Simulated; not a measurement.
## Pt: the effect of functional

Crystal: Pt.

```
CELL_PARAMETERS angstrom
2.79699 0.00000 0.00000
-1.39850 2.42227 0.00000
0.00000 0.00000 4.85520
ATOMIC_POSITIONS crystal
Pt 0.33333 0.66667 0.25000
Pt 0.66667 0.33333 0.75000
```

This isn't the form of Pt at room conditions, which is fcc.

The cell isn't the ideal one: volume scaled by 1.04.

Alike in all runs:

- Program: an electronic-structure code
- Task: single point
- Potentials or basis: all-electron LAPW, scalar-relativistic
- Cutoff: 265 eV (chosen from the basis error)
- Basis error allowed: 0.001 eV/atom
- k mesh: 11 × 11 × 6
- Occupations: fermi-dirac, width 0.05 eV
- Spin: no spin polarisation

| functional | pressure (GPa) |
| --- | --- |
| LDA | -23.1 |
| PBEsol | ? |
| r2SCAN | -14.3 |

What does the run with functional PBEsol give?

Pressure -18.4 GPa.

Runs at the PBE level aren't shown here.

Timing: 3 timed runs behind this (inputs of 2 atoms) took 35 to 56 s of wall time each, on one thread of Intel Xeon at 2.7 GHz. The hosts were shared, so the times are rough. The program was a development build.
